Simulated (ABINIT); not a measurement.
# CuPd (Skaergaardite) (Pm-3m) in ABINIT: relaxation of cell and atoms with PBEsol

Aim: the relaxation of cell and atoms of CuPd (Skaergaardite) with PBEsol.

Everything below comes from runs of ABINIT 10.8.3 (patched build). Logs are shortened: lines on timing, memory, paths and dates and some standing lists are left out, and cuts for length are marked. The log counts tension as positive stress, the text compression.

## 1. Starting point

The structure is cubic, space group Pm-3m (No. 221). The conventional cell has a = 2.988 Å, b = 2.988 Å, c = 2.988 Å, α = 90.00°, β = 90.00°, γ = 90.00°. Pd (site symmetry m-3m) is surrounded by 8 Cu at 2.59 Å. Cu (site symmetry m-3m) is surrounded by 8 Pd at 2.59 Å.

## 2. Relaxation of cell and atoms, PBEsol

Input file run.abi:

```
# Pseudopotentials
pp_dirpath "./"
pseudos "Pd.GGA_PBE-JTH.xml, Cu.GGA_PBE-JTH.xml"

# Structure
acell 3*1.0 Angstrom
rprim
     2.9880000000     0.0000000000     0.0000000000
     0.0000000000     2.9880000000     0.0000000000
     0.0000000000     0.0000000000     2.9880000000
ntypat 2
znucl 46 29
natom 2
typat 1 2
xcart
     2.8232508302     2.8232508302     2.8232508302
     0.0000000000     0.0000000000     0.0000000000
chkprim 0
chksymtnons 0
tolsym 1.0e-6

# Plane-wave basis
ecut 26.0
pawecutdg 48.0
pawxcdev 0

# k points
kptopt 1
ngkpt 9 9 9
nshiftk 1
shiftk 0.0 0.0 0.0

# Exchange and correlation
ixc -116133

# Bands and occupations
nband 23
occopt 3
tsmear 0.00183747

# SCF cycle
nstep 100
tolvrs 1.0e-9

# Output
iomode 3
prtwf 0
prtden 0
prteig 0
prtebands 0

# Relaxation
ionmov 22
ntime 60
tolmxf 0.0001
optcell 2
dilatmx 1.08
ecutsm 0.5
```

Potentials or basis: JTH PAW PBE v2.0.

Started as:

```sh
> abinit run.abi > log 2>&1
```

run.abo:

```text
.Version 10.8.3 of ABINIT
 Symmetries : space group Pm -3 m (#221); Bravais cP (primitive cubic)
================================================================================
 Values of the parameters that define the memory need of the present run
     intxc =       0    ionmov =      22      iscf =      17    lmnmax =      18
     lnmax =       6     mgfft =      30  mpssoang =       3    mqgrid =    3001
     natom =       2  nloc_mem =       2    nspden =       1   nspinor =       1
    nsppol =       1      nsym =      48    n1xccc =       1    ntypat =       2
    occopt =       3   xclevel =       2
       mpw =        1448          nfft =       27000          nkpt =          35
 PAW method is used; the additional fine FFT grid is defined by:
   mgfftf=        40    nfftf =     64000
================================================================================
================================================================================

--------------------------------------------------------------------------------
------------- Echo of variables that govern the present computation ------------
--------------------------------------------------------------------------------
 -outvars: echo values of preprocessed input variables --------
            acell      1.8897261259E+00  1.8897261259E+00  1.8897261259E+00 Bohr
              amu      1.06420000E+02  6.35460000E+01
          chkprim           0
      chksymtnons           0
          dilatmx      1.08000000E+00
             ecut      2.60000000E+01 Hartree
           ecutsm      5.00000000E-01 Hartree
           ionmov          22
              ixc     -116133
         kptrlatt        9    0    0      0    9    0      0    0    9
          kptrlen      5.08185150E+01
            natom           2
            nband          23
            ngfft          30      30      30
          ngfftdg          40      40      40
             nkpt          35
            nstep         100
             nsym          48
            ntime          60
           ntypat           2
           occopt           3
          optcell           2
        pawecutdg      4.80000000E+01 Hartree
         pawxcdev           0
           prtden           0
        prtebands           0
           prteig           0
            prtwf           0
            rprim      2.9880000000E+00  0.0000000000E+00  0.0000000000E+00
                       0.0000000000E+00  2.9880000000E+00  0.0000000000E+00
                       0.0000000000E+00  0.0000000000E+00  2.9880000000E+00
          spgroup         221
           tolmxf      1.00000000E-04
           tolsym      1.00000000E-06
           tolvrs      1.00000000E-09
           tsmear      1.83747000E-03 Hartree
            typat      1  2
           useylm           1
           xangst      1.4939999990E+00  1.4939999990E+00  1.4939999990E+00
                      -1.0087315603E-09 -1.0087315603E-09 -1.0087315603E-09
            xcart      2.8232508302E+00  2.8232508302E+00  2.8232508302E+00
                      -1.9062263835E-09 -1.9062263835E-09 -1.9062263835E-09
             xred      4.9999999966E-01  4.9999999966E-01  4.9999999966E-01
                      -3.3759423035E-10 -3.3759423035E-10 -3.3759423035E-10
            znucl       46.00000   29.00000

================================================================================

 chkinp: Checking input parameters for consistency.

================================================================================
== DATASET  1 ==================================================================

--- !DatasetInfo
iteration_state: {dtset: 1, }
dimensions: {natom: 2, nkpt: 35, mband: 23, nsppol: 1, nspinor: 1, nspden: 1, mpw: 1448, }
cutoff_energies: {ecut:  26.0, pawecutdg:  48.0, }
electrons: {nelect:   3.70000000E+01, charge:   0.00000000E+00, occopt:   3.00000000E+00, tsmear:   1.83747000E-03, }
meta: {optdriver: 0, ionmov: 22, optcell: 2, iscf: 17, paral_kgb: 0, }
...

 Real(R)+Recip(G) space primitive vectors, cartesian coordinates (Bohr,Bohr^-1):
 R(1)=  5.6465017  0.0000000  0.0000000  G(1)=  0.1771008  0.0000000  0.0000000
 R(2)=  0.0000000  5.6465017  0.0000000  G(2)=  0.0000000  0.1771008  0.0000000
 R(3)=  0.0000000  0.0000000  5.6465017  G(3)=  0.0000000  0.0000000  0.1771008
 Unit cell volume ucvol=  1.8002731E+02 bohr^3
 Angles (23,13,12)=  9.00000000E+01  9.00000000E+01  9.00000000E+01 degrees

 Coarse grid specifications (used for wave-functions):

 getcut: wavevector=  0.0000  0.0000  0.0000  ngfft=  30  30  30
         ecut(hartree)=     30.326   => boxcut(ratio)=   2.14322

 Fine grid specifications (used for densities):

 getcut: wavevector=  0.0000  0.0000  0.0000  ngfft=  40  40  40
         ecut(hartree)=     55.987   => boxcut(ratio)=   2.10315

--- Pseudopotential description ------------------------------------------------
- pspini: atom type   1  psp file is ./Pd.GGA_PBE-JTH.xml
 Pseudopotential format is: paw10
 basis_size (lnmax)=  6 (lmn_size= 18), orbitals=   0   0   1   1   2   2
 Spheres core radius: rc_sph= 2.51164926
 Shapefunction is SIN type: shapef(r)=[sin(pi*r/rshp)/(pi*r/rshp)]**2
 Radius for shape functions =  2.51164926
 Compensation charge density is not taken into account in XC energy/potential

- pspini: atom type   2  psp file is ./Cu.GGA_PBE-JTH.xml
 Pseudopotential format is: paw10
 basis_size (lnmax)=  6 (lmn_size= 18), orbitals=   0   0   1   1   2   2
 Spheres core radius: rc_sph= 2.00090475
 Shapefunction is SIN type: shapef(r)=[sin(pi*r/rshp)/(pi*r/rshp)]**2
 Radius for shape functions =  1.80603571
 Compensation charge density is not taken into account in XC energy/potential

   3.06167016E+03                                ecore*ucvol(ha*bohr**3)
--------------------------------------------------------------------------------

================================================================================

=== [ionmov=22] Limited-memory Broyden-Fletcher-Goldfarb-Shanno method
================================================================================

--- Iteration: ( 1/60) Internal Cycle: (1/1)
--------------------------------------------------------------------------------

---SELF-CONSISTENT-FIELD CONVERGENCE--------------------------------------------

--- !BeginCycle
iteration_state: {dtset: 1, itime: 1, icycle: 1, }
solver: {iscf: 17, nstep: 100, nline: 4, wfoptalg: 10, }
tolerances: {tolvrs: 1.00E-09, }
...

     iter   Etot(hartree)      deltaE(h)  residm     nres2
 ETOT  1  -312.97668179081    -3.130E+02 6.797E+01 2.309E+02
 ETOT  2  -330.92865936523    -1.795E+01 5.742E-01 2.302E+03
 ETOT  3  -327.01233917337     3.916E+00 7.212E-01 2.306E+02
 ETOT  4  -326.76554140828     2.468E-01 1.183E-01 8.494E+01
 ETOT  5  -326.69305401296     7.249E-02 1.285E-01 2.243E+01
 ETOT  6  -326.66669925320     2.635E-02 4.639E-02 6.885E+00
 ETOT  7  -326.66246496354     4.234E-03 9.924E-03 3.249E+00
 ETOT  8  -326.66280203449    -3.371E-04 5.834E-03 2.923E+00
 ETOT  9  -326.66306943079    -2.674E-04 4.259E-03 3.004E+00
 ETOT 10  -326.65886120668     4.208E-03 4.643E-03 2.756E+00
[... 402 lines left out ...]
 Gradient of E wrt nuclear positions in reduced coordinates (gred)
  0.00000000000000E+00  0.00000000000000E+00  0.00000000000000E+00
  0.00000000000000E+00  0.00000000000000E+00  0.00000000000000E+00
 Scale of Primitive Cell (acell) [bohr]
  5.59954705490228E+00  5.59954705490228E+00  5.59954705490228E+00
 Real space primitive translations (rprimd) [bohr]
  5.59954705490228E+00  0.00000000000000E+00  0.00000000000000E+00
  0.00000000000000E+00  5.59954705490228E+00  0.00000000000000E+00
  0.00000000000000E+00  0.00000000000000E+00  5.59954705490228E+00
 Unitary Cell Volume (ucvol) [Bohr^3]=  1.75573390371789E+02
 Angles (23,13,12)= [degrees]
  9.00000000000000E+01  9.00000000000000E+01  9.00000000000000E+01
 Lengths [Bohr]
  5.59954705490228E+00  5.59954705490228E+00  5.59954705490228E+00
 Stress tensor in cartesian coordinates (strten) [Ha/bohr^3]
  1.38466847127150E-07  0.00000000000000E+00  0.00000000000000E+00
  0.00000000000000E+00  1.38466847057761E-07  0.00000000000000E+00
  0.00000000000000E+00  0.00000000000000E+00  1.38466847099394E-07
 Total energy (etotal) [Ha]= -3.26655651750736E+02

 Difference of energy with previous step (new-old):
           Absolute (Ha)=-1.34735E-07
           Relative     =-4.12468E-10

 At Broyd/MD step   4, gradients are converged :
  max grad (force/stress) = 1.3847E-05 < tolmxf= 1.0000E-04 ha/bohr (free atoms)

================================================================================

 ----iterations are completed or convergence reached----

 Mean square residual over all n,k,spin=   23.966E-10; max=  19.290E-07
 reduced coordinates (array xred) for    2 atoms
       0.499999999662      0.499999999662      0.499999999662
      -0.000000000338     -0.000000000338     -0.000000000338
 rms dE/dt=  0.0000E+00; max dE/dt=  0.0000E+00; dE/dt below (all hartree)
    1       0.000000000000      0.000000000000      0.000000000000
    2       0.000000000000      0.000000000000      0.000000000000

 cartesian coordinates (angstrom) at end:
    1      1.48157634441119     1.48157634441119     1.48157634441119
    2     -0.00000000100034    -0.00000000100034    -0.00000000100034

 cartesian forces (hartree/bohr) at end:
    1     -0.00000000000000    -0.00000000000000    -0.00000000000000
    2     -0.00000000000000    -0.00000000000000    -0.00000000000000
 frms,max,avg= 0.0000000E+00 0.0000000E+00   0.000E+00  0.000E+00  0.000E+00 h/b

 cartesian forces (eV/Angstrom) at end:
    1     -0.00000000000000    -0.00000000000000    -0.00000000000000
    2     -0.00000000000000    -0.00000000000000    -0.00000000000000
 frms,max,avg= 0.0000000E+00 0.0000000E+00   0.000E+00  0.000E+00  0.000E+00 e/A
 length scales=  5.599547054902  5.599547054902  5.599547054902 bohr
              =  2.963152690823  2.963152690823  2.963152690823 angstroms
 Fermi (or HOMO) energy (hartree) =   0.34658   Average Vxc (hartree)=  -0.46125
 Eigenvalues (hartree) for nkpt=  35  k points:
 kpt#   1, nband= 23, wtk=  0.00137, kpt=  0.0000  0.0000  0.0000 (reduced coord)
  -3.74969   -2.73288   -2.18869   -2.18869   -2.18869   -1.47277   -1.47277   -1.47277
   0.05152    0.17421    0.17421    0.25468    0.25468    0.25468    0.30561    0.30561
   0.34256    0.34256    0.34256    0.67749    0.67749    0.67749    0.94164
      occupation numbers for kpt#   1
   2.00000    2.00000    2.00000    2.00000    2.00000    2.00000    2.00000    2.00000
   2.00000    2.00000    2.00000    2.00000    2.00000    2.00000    2.00000    2.00000
   1.79806    1.79806    1.79806    0.00000    0.00000    0.00000    0.00000
 prteigrs : prtvol=0 or 1, do not print more k-points.

--- !EnergyTerms
iteration_state     : {dtset: 1, itime: 4, icycle: 1, }
comment             : Components of total free energy in Hartree
kinetic             :  2.41124359832499E+01
hartree             :  5.64157696543127E+01
xc                  : -6.96801819354606E+00
Ewald energy        : -2.22524514260637E+02
psp_core            :  1.74381217538415E+01
local_psp           : -1.53217839410899E+02
PAW spherical_terms : -4.19110650174304E+01
internal            : -3.26655109491108E+02
'-kT*entropy'       : -5.14634896045281E-04
total_energy        : -3.26655624126004E+02
total_energy_eV     : -8.88875235751469E+03
...

--- !EnergyTermsDC
iteration_state     : {dtset: 1, itime: 4, icycle: 1, }
comment             : '"Double-counting" decomposition of free energy'
band_energy         : -2.95045222175489E+01
Ewald energy        : -2.22524514260637E+02
psp_core            :  1.74381217538415E+01
xc_dc               : -5.49447748893114E+01
PAW spherical_terms : -3.71194475021843E+01
internal            : -3.26655137115840E+02
'-kT*entropy'       : -5.14634896045281E-04
total_energy_dc     : -3.26655651750736E+02
total_energy_dc_eV  : -8.88875310922193E+03
...

--- !EnergyTermsWithPAWCore
iteration_state     : {dtset: 1, itime: 4, icycle: 1, }
comment             : 'Components of total free energy, including PAW core contributions'
Total energy        : -6.69726002543609E+03
Total energy DC     : -6.69726005306082E+03
Total energy (eV)   : -1.82241729341910E+05
Total energy DC (eV): -1.82241730093617E+05
...

 Cartesian components of stress tensor (hartree/bohr^3)
  sigma(1 1)=  1.38466847E-07  sigma(3 2)=  0.00000000E+00
  sigma(2 2)=  1.38466847E-07  sigma(3 1)=  0.00000000E+00
  sigma(3 3)=  1.38466847E-07  sigma(2 1)=  0.00000000E+00

-Cartesian components of stress tensor (GPa)         [Pressure= -4.0738E-03 GPa]
- sigma(1 1)=  4.07383529E-03  sigma(3 2)=  0.00000000E+00
- sigma(2 2)=  4.07383529E-03  sigma(3 1)=  0.00000000E+00
- sigma(3 3)=  4.07383529E-03  sigma(2 1)=  0.00000000E+00

== END DATASET(S) ==============================================================
================================================================================

 -outvars: echo values of variables after computation  --------
            acell      5.5995470549E+00  5.5995470549E+00  5.5995470549E+00 Bohr
           etotal     -3.2665565175E+02
            fcart     -0.0000000000E+00 -0.0000000000E+00 -0.0000000000E+00
                      -0.0000000000E+00 -0.0000000000E+00 -0.0000000000E+00
           strten      1.3846684713E-07  1.3846684706E-07  1.3846684710E-07
                       0.0000000000E+00  0.0000000000E+00  0.0000000000E+00
           xangst      1.4815763444E+00  1.4815763444E+00  1.4815763444E+00
                      -1.0003432521E-09 -1.0003432521E-09 -1.0003432521E-09
             xred      4.9999999966E-01  4.9999999966E-01  4.9999999966E-01
                      -3.3759423035E-10 -3.3759423035E-10 -3.3759423035E-10
 Calculation completed.
```

Run time: 3.3 min. Hardware: 1 thread of Intel Xeon 6975P-C (Granite Rapids), shared host; peak memory 0.14 GiB.

What came out:

* Free energy: -8888.7531 eV
* Relaxed volume: 13.01 Å³/atom
* Relaxed cell: a = 2.963 Å, b = 2.963 Å, c = 2.963 Å, α = 90.00°, β = 90.00°, γ = 90.00°
* Space group after relaxing (to 0.05 Å): Pm-3m (No. 221)
* Energy gained by relaxing: 4.6 meV/atom
* Ionic steps: 4
* Pressure after relaxing: 0.0 GPa
* Band gap on the k mesh: none (metal or under the smearing width)
* Valence electrons inside the program's atomic spheres: Pd 16.98; Cu 17.36

The path:
```
step  energy change (eV)  largest force (eV/Å)  pressure (GPa)  volume (Å³)
   1              0.0000                0.0000           -4.30        26.68
   2             -0.0070                0.0000           -2.11        26.33
   3             -0.0091                0.0000            0.09        26.00
   4             -0.0091                0.0000            0.00        26.02
```

Final structure:
```
Pd Cu
1.0
     2.96315    0.00000    0.00000
     0.00000    2.96315    0.00000
     0.00000    0.00000    2.96315
Pd Cu
1 1
Direct
  0.50000 0.50000 0.50000
  0.00000 0.00000 0.00000
```

Caveat: the PAW data sets were made with another functional, which shifts forces and pressure a little.
